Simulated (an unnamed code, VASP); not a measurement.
## TiFe: VASP beside the unnamed code

Wanted: the spread between two codes on one cell, functional and k mesh. The cell is taken from a series of runs on this material, whose earlier steps may have relaxed, scaled, displaced or heated it; both programs get it as it stands.

Method: plane waves, with VASP 6.6.1 beside it; BLYP, in the unnamed code.

## Step 1: The structure

The structure is cubic, space group Pm-3m (No. 221). Conventional cell: a = 2.985 Å, b = 2.985 Å, c = 2.985 Å, α = 90.00°, β = 90.00°, γ = 90.00°. Nearest to Ti lie 8 Fe at 2.58 Å. Nearest to Fe lie 8 Ti at 2.58 Å. Farther neighbours are not listed.

## Step 2: VASP: elastic constants, BLYP

Elastic constants are differences of stresses under small strains, so they test the stress and the mesh.

Lines of VASP's logs that name or quote its potential files are left out.

The input, INCAR:

```
SYSTEM = TiFe
PREC = Accurate
ENCUT = 600
EDIFF = 1E-08
NELM = 120
ISMEAR = 1
SIGMA = 0.25
LREAL = .FALSE.
ALGO = Normal
GGA = B5
ALDAX = 1
AGGAX = 1
AGGAC = 1
ALDAC = 0
NBANDS = 16
LASPH = .TRUE.
LORBIT = 11
LWAVE = .FALSE.
LCHARG = .FALSE.
ISIF = 3
IBRION = 6
NFREE = 2
POTIM = 0.015
NSW = 1
GGA_COMPAT = .FALSE.
KPAR = 2
```

The input, POSCAR:

```
TiFe
1.0
    2.9847747766      0.0000000000      0.0000000000
    0.0000000000      2.9847747766      0.0000000000
    0.0000000000      0.0000000000      2.9847747766
Ti Fe
1 1
Direct
    0.5000000000      0.5000000000      0.5000000000
    0.0000000000      0.0000000000      0.0000000000
```

The input, KPOINTS:

```
Automatic mesh
0
Gamma
20 20 20
0 0 0
```

PAW data sets: Ti_sv and Fe (PBE family, release 64).

Run with:

```sh
$ mpirun -np 2 vasp_std
```

Numbers of over 12 decimals in the logs are rounded to 6 here.

The program printed:

```text
[banner, memory and clock lines left out]
running    2 mpi-ranks, on    1 nodes
 distrk:  each k-point on    1 cores,    2 groups
 distr:  one band on    1 cores,    1 groups

 POSCAR found type information on POSCAR TiFe
 POSCAR found :  2 types and       2 ions
|                                                                             |
|               ----> ADVICE to this user running VASP <----                  |
|                                                                             |
|     You enforced a specific xc type in the INCAR file but a different       |
|     [... a line on the potential file left out ...]
|     I HOPE YOU KNOW WHAT YOU ARE DOING!                                     |
|                                                                             |

 LDA part: xc-table for (Slater(with rela. corr.)+VWN5), standard interpolation
 POSCAR, INCAR and KPOINTS ok, starting setup
 FFT: planning ... GRIDC
 FFT: planning ... GRID_SOFT
 FFT: planning ... GRID
 WAVECAR not read
 entering main loop
       N       E                     dE             d eps       ncg     rms          rms(c)
DAV:   1     0.168072014862E+03    0.16807E+03   -0.11544E+04  9240   0.178E+03
DAV:   2    -0.302871915250E+01   -0.17110E+03   -0.16590E+03  9680   0.384E+02
DAV:   3    -0.163483661902E+02   -0.13320E+02   -0.13174E+02 15168   0.101E+02
DAV:   4    -0.169520365659E+02   -0.60367E+00   -0.60287E+00 10592   0.168E+01
DAV:   5    -0.169750755350E+02   -0.23039E-01   -0.23037E-01 13016   0.326E+00    0.136E+01
DAV:   6    -0.155309996713E+02    0.14441E+01   -0.13889E+01 11104   0.498E+01    0.912E+00
DAV:   7    -0.167875336555E+02   -0.12565E+01   -0.20036E+01 12440   0.418E+01    0.192E+01
DAV:   8    -0.148374464780E+02    0.19501E+01   -0.90625E+00 13296   0.288E+01    0.247E+00
DAV:   9    -0.148356228211E+02    0.18237E-02   -0.18398E-01  9408   0.445E+00    0.158E+00
DAV:  10    -0.148331527821E+02    0.24700E-02   -0.47492E-02 12232   0.276E+00    0.329E-01
DAV:  11    -0.148323126515E+02    0.84013E-03   -0.45346E-03 11080   0.804E-01    0.165E-01
DAV:  12    -0.148321048531E+02    0.20780E-03   -0.47166E-04 11864   0.174E-01    0.577E-02
DAV:  13    -0.148320789959E+02    0.25857E-04   -0.57954E-05 10080   0.802E-02    0.268E-02
DAV:  14    -0.148320740869E+02    0.49090E-05   -0.19883E-05 11504   0.413E-02    0.444E-03
DAV:  15    -0.148320742748E+02   -0.18792E-06   -0.14436E-06 10312   0.148E-02    0.138E-03
DAV:  16    -0.148320744353E+02   -0.16053E-06   -0.47210E-08  9448   0.205E-03    0.806E-04
DAV:  17    -0.148320744948E+02   -0.59422E-07   -0.44257E-08  9304   0.238E-03    0.251E-04
DAV:  18    -0.148320744800E+02    0.14773E-07   -0.36759E-09  4728   0.778E-04    0.489E-05
DAV:  19    -0.148320744812E+02   -0.11764E-08   -0.48688E-10  4592   0.286E-04
   1 F= -.14832074E+02 E0= -.14834723E+02  d E =0.794532E-02
[... from here on, the cycles between the ionic steps are left out ...]
   2 F= -.14825591E+02 E0= -.14828272E+02  d E =0.804236E-02
   9 F= -.14830928E+02 E0= -.14833575E+02  d E =0.793985E-02
  10 F= -.14830928E+02 E0= -.14833575E+02  d E =0.793986E-02
  11 F= -.14830928E+02 E0= -.14833575E+02  d E =0.793985E-02
  12 F= -.14830928E+02 E0= -.14833575E+02  d E =0.793987E-02
  13 F= -.14830928E+02 E0= -.14833575E+02  d E =0.793985E-02
  14 F= -.14831578E+02 E0= -.14834229E+02  d E =0.795345E-02
  15 F= -.14831578E+02 E0= -.14834229E+02  d E =0.795349E-02
  16 F= -.14831575E+02 E0= -.14834226E+02  d E =0.795347E-02
 Finite differences progress:
  Degree of freedom:   8/  8
  Displacement:        1/  2
  Total:              15/ 16
 bond charge predicted
       N       E                     dE             d eps       ncg     rms          rms(c)
DAV:   1    -0.148303788808E+02    0.11961E-02   -0.23873E+00 23232   0.828E+00    0.371E-01
DAV:   2    -0.148319329238E+02   -0.15540E-02   -0.12561E-02 28928   0.117E+00    0.364E-01
DAV:   3    -0.148315499512E+02    0.38297E-03   -0.50880E-03 31656   0.735E-01    0.269E-01
DAV:   4    -0.148316143461E+02   -0.64395E-04   -0.13002E-03 23800   0.355E-01    0.750E-02
DAV:   5    -0.148315801551E+02    0.34191E-04   -0.13387E-04 31856   0.143E-01    0.196E-02
DAV:   6    -0.148315755428E+02    0.46123E-05   -0.69080E-06 34272   0.302E-02    0.925E-03
DAV:   7    -0.148315749027E+02    0.64007E-06   -0.44181E-06 31912   0.227E-02    0.112E-03
DAV:   8    -0.148315749466E+02   -0.43902E-07   -0.13222E-07 24112   0.416E-03    0.272E-04
DAV:   9    -0.148315749443E+02    0.23692E-08   -0.50731E-09 12712   0.811E-04
  17 F= -.14831575E+02 E0= -.14834226E+02  d E =0.795345E-02
 Finite differences progress:
  Degree of freedom:   8/  8
  Displacement:        2/  2
  Total:              16/ 16
```

From OUTCAR (step 2):

```text
ion  position               nearest neighbor table
   1  0.500  0.500  0.500-   2 2.58   2 2.58   2 2.58   2 2.58   2 2.58   2 2.58   2 2.58   2 2.58

  LATTYP: Found a simple cubic cell.
 ALAT       =     2.9847747766

 Subroutine GETGRP returns: Found 48 space group operations
 (whereof 48 operations were pure point group operations)

The static configuration has the point symmetry O_h .

 Found    286 irreducible k-points:

   k-points           NKPTS =    286   k-points in BZ     NKDIM =    286   number of bands    NBANDS=     16

   dimension x,y,z NGX =    24 NGY =   24 NGZ =   24
   dimension x,y,z NGXF=    48 NGYF=   48 NGZF=   48

   ENCUT  =  600.0 eV  44.10 Ry    6.64 a.u.   5.96  5.96  5.96*2*pi/ulx,y,z

   NELECT =      20.0000    total number of electrons

 k-points in reciprocal lattice and weights: Automatic mesh
   0.00000000  0.00000000  0.00000000       0.000
   0.05000000  0.00000000  0.00000000       0.001
   0.10000000  0.00000000  0.00000000       0.001
   0.15000000  0.00000000  0.00000000       0.001
   0.20000000  0.00000000  0.00000000       0.001
   0.25000000  0.00000000  0.00000000       0.001
   0.30000000  0.00000000  0.00000000       0.001
   0.35000000  0.00000000  0.00000000       0.001
   0.40000000  0.00000000  0.00000000       0.001
[...]
0.50000000  0.50000000  0.45000000       0.001
   0.50000000  0.50000000  0.50000000       0.000

 average (electrostatic) potential at core
       1 -72.4037       2 -40.7167

 E-fermi :   8.6325

 k-point     1 :       0.0000    0.0000    0.0000
  band No.  band energies     occupation
    ...
      6       5.0827      2.00000
      7       5.0837      2.00000
      8       7.5562      2.00000
      9       7.5571      2.00000
     10       7.5571      2.00000
     11       9.8027     -0.00000
     12       9.8047     -0.00000
     13      11.5167     -0.00000
     14      11.5167     -0.00000
     15      11.5177     -0.00000
    ...

 k-point     2 :       0.0500    0.0000    0.0000
  band No.  band energies     occupation
    ...
      6       5.1063      2.00000
      7       5.1093      2.00000
      8       7.5537      2.00000
      9       7.5537      2.00000
     10       7.5671      2.00000
     11       9.7757     -0.00000
     12       9.8142     -0.00000
     13      11.4463     -0.00000
     14      11.4463     -0.00000
     15      11.5040     -0.00000
    ...

 k-point     3 :       0.1000    0.0000    0.0000
  band No.  band energies     occupation
    ...
      6       5.1767      2.00000
      7       5.1833      2.00000
      8       7.5443      2.00000
      9       7.5443      2.00000
     10       7.5992      2.00000
     11       9.6896     -0.00000
     12       9.8466     -0.00000
     13      11.2517     -0.00000
     14      11.2517     -0.00000
     15      11.4639     -0.00000
    ...

  Total       -0.0152449     -0.0146768     -0.0146768     -0.0000000      0.0000000      0.0000000
  in kB       -0.9185463     -0.8843134     -0.8843134     -0.0000000      0.0000000      0.0000000
  external PRESSURE =      -0.8957243 kB  Pullay stress =       0.0000000 kB

  energy-cutoff  :      600.00
  volume of cell :       26.59
      direct lattice vectors                 reciprocal lattice vectors
     2.984774777  0.000000000  0.000000000     0.335033654  0.000000000  0.000000000
     0.000000000  2.984774777  0.000000000     0.000000000  0.335033654  0.000000000
     0.000000000  0.000000000  2.984774777     0.000000000  0.000000000  0.335033654

 POSITION                                       TOTAL-FORCE (eV/Angst)
 -----------------------------------------------------------------------------------
      1.49239      1.49239      1.49239        -0.065786      0.000000     -0.000000
     -0.01500      0.00000      0.00000         0.065786     -0.000000      0.000000
 -----------------------------------------------------------------------------------
    total drift:                                0.000008      0.000000     -0.000003

  FREE ENERGIE OF THE ION-ELECTRON SYSTEM (eV)
  ---------------------------------------------------
  free  energy   TOTEN  =       -14.8315749443 eV

  energy  without entropy=      -14.8395283973  energy(sigma->0) =      -14.83422610

  SYMMETRIZED ELASTIC MODULI (kBar)
 Direction    XX          YY          ZZ          XY          YZ          ZX
 --------------------------------------------------------------------------------
 XX        3469.2606    914.8573    914.8573     -0.0000     -0.0000     -0.0000
 YY         914.8573   3469.2606    914.8573      0.0000      0.0000      0.0000
 ZZ         914.8573    914.8573   3469.2606      0.0000     -0.0000     -0.0000
 XY          -0.0000      0.0000      0.0000    610.5016      0.0000      0.0000
 YZ          -0.0000      0.0000     -0.0000      0.0000    610.5016      0.0000
 ZX          -0.0000      0.0000     -0.0000      0.0000      0.0000    610.5016
 --------------------------------------------------------------------------------

 Eigenvectors and eigenvalues of the dynamical matrix
 ----------------------------------------------------

   1 f  =    6.442846 THz    40.481596 2PiTHz  214.910211 cm-1    26.645458 meV
             X         Y         Z           dx          dy          dz
      1.492387  1.492387  1.492387    -0.000000   -0.000000   -0.733240
      0.000000  0.000000  0.000000     0.000000   -0.000000    0.679970

   2 f  =    6.442846 THz    40.481596 2PiTHz  214.910211 cm-1    26.645458 meV
             X         Y         Z           dx          dy          dz
      1.492387  1.492387  1.492387    -0.000000   -0.733240    0.000000
      0.000000  0.000000  0.000000     0.000000    0.679970    0.000000

   3 f  =    6.442846 THz    40.481596 2PiTHz  214.910211 cm-1    26.645458 meV
             X         Y         Z           dx          dy          dz
      1.492387  1.492387  1.492387     0.733240   -0.000000   -0.000000
      0.000000  0.000000  0.000000    -0.679970    0.000000    0.000000

   4 f/i=    0.004927 THz     0.030958 2PiTHz    0.164349 cm-1     0.020377 meV
             X         Y         Z           dx          dy          dz
      1.492387  1.492387  1.492387    -0.421414   -0.530099   -0.061353
      0.000000  0.000000  0.000000    -0.454428   -0.571628   -0.066159

   5 f/i=    0.004927 THz     0.030958 2PiTHz    0.164349 cm-1     0.020377 meV
             X         Y         Z           dx          dy          dz
      1.492387  1.492387  1.492387    -0.100884    0.002373    0.672440
      0.000000  0.000000  0.000000    -0.108787    0.002558    0.725121

   6 f/i=    0.004927 THz     0.030958 2PiTHz    0.164349 cm-1     0.020377 meV
             X         Y         Z           dx          dy          dz
      1.492387  1.492387  1.492387    -0.524015    0.425850   -0.080118
      0.000000  0.000000  0.000000    -0.565068    0.459212   -0.086395

 ELASTIC MODULI CONTR FROM IONIC RELAXATION (kBar)
 Direction    XX          YY          ZZ          XY          YZ          ZX
 --------------------------------------------------------------------------------
 XX           0.0000      0.0000      0.0000      0.0000      0.0000      0.0000
 YY           0.0000      0.0000      0.0000      0.0000      0.0000      0.0000
 ZZ           0.0000      0.0000      0.0000      0.0000      0.0000      0.0000
 XY           0.0000      0.0000      0.0000      0.0000      0.0000      0.0000
 YZ           0.0000      0.0000      0.0000      0.0000      0.0000      0.0000
 ZX           0.0000      0.0000      0.0000      0.0000      0.0000      0.0000
 --------------------------------------------------------------------------------

 TOTAL ELASTIC MODULI (kBar)
 Direction    XX          YY          ZZ          XY          YZ          ZX
 --------------------------------------------------------------------------------
 XX        3469.2606    914.8573    914.8573     -0.0000     -0.0000     -0.0000
 YY         914.8573   3469.2606    914.8573      0.0000      0.0000      0.0000
 ZZ         914.8573    914.8573   3469.2606      0.0000     -0.0000     -0.0000
 XY          -0.0000      0.0000      0.0000    610.5016      0.0000      0.0000
 YZ          -0.0000      0.0000     -0.0000      0.0000    610.5016      0.0000
 ZX          -0.0000      0.0000     -0.0000      0.0000      0.0000    610.5016
 --------------------------------------------------------------------------------

 total charge
# of ion       s       p       d       tot
------------------------------------------
    1        2.255   6.184   1.920  10.359
    2        0.504   0.456   6.408   7.368
--------------------------------------------------
tot          2.759   6.640   8.328  17.727

[... 3 further parts left out ...]
```

CONTCAR:

```
TiFe
   1.00000000000000
     2.9847747766000001    0.0000000000000000    0.0000000000000000
     0.0000000000000000    2.9847747766000001    0.0000000000000000
     0.0000000000000000    0.0000000000000000    2.9847747766000001
  Ti              Fe
     1     1
Direct
     0.5000000000000000    0.5000000000000000    0.5000000000000000
    -0.0050255048111492    0.0000000000000000    0.0000000000000000
```

This run has no spin polarisation, so a moment on Fe, if there is one, isn't seen.

Levels, forces or a CONTCAR printed for this step are those of its last displaced cell, not of the structure at rest.

[end of part 1 of 2]

[Lines on the potential files, build, host, timing and source positions are cut from VASP's logs without a mark.]

[Logs are printed without paths, hosts, clocks, repeated set-up lines and the standing remarks that a program may print on its own settings, such as how far it seeks lower states.]

[Hosts, paths, dates, database ids (printed as entryN), source tags and the programs' standing remarks are cut or masked in the printed files.]

[VASP runs that did not converge can be left out without a line of their own.]
